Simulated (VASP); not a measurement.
Runs of VASP 6.6.1 on GaP. The structure is hexagonal, space group P6_3mc (No. 186). Conventional cell: a = 3.842 Å, b = 3.842 Å, c = 6.333 Å, α = 90.00°, β = 90.00°, γ = 120.00°. Around Ga (site symmetry 3m) lie 4 P at 2.36 to 2.37 Å. P (site symmetry 3m) is surrounded by 4 Ga at 2.36 to 2.37 Å. Measurements of this composition are mostly on another form, of space group No. 216.

```csv
level,gap on the mesh (eV),pressure (GPa),relaxed volume (Å³/atom)
vdW-DF2,0.79,0.0,22.28
vdW-DF,(a),0.0,21.71
optB88-vdW,1.28,0.0,(b)
BEEF-vdW,1.40,0.0,21.03
optB86b-vdW,1.31,0.0,20.47
```

Alike in all rows: task relaxation of cell and atoms; potentials or basis VASP PAW PBE potentials, release 64 (Ga_d, P); no spin polarisation; cell relaxed; k mesh 8 × 8 × 4; cutoff (eV) 600; smearing fermi-dirac 0.05 eV.

Question: Estimate the missing entries.

Answer: (a) 1.27; (b) 20.78.

Caveats: the PAW data sets were made with another functional, which shifts forces and pressure a little.

A k mesh can miss the band edges, and the runs leave out spin-orbit coupling on Ga.

Time and hardware: 5 timed runs behind this (inputs of 4 atoms) took 2.9 to 6.5 min of wall time each (median 5.7 min), on one MPI rank of AMD EPYC 9R45 (Zen 5). Of these: optB86b-vdW cell relaxation, 2.9 min; BEEF-vdW cell relaxation, 6.5 min. Each time covers all that its run computed. The hosts were shared with other jobs, which can slow a run.
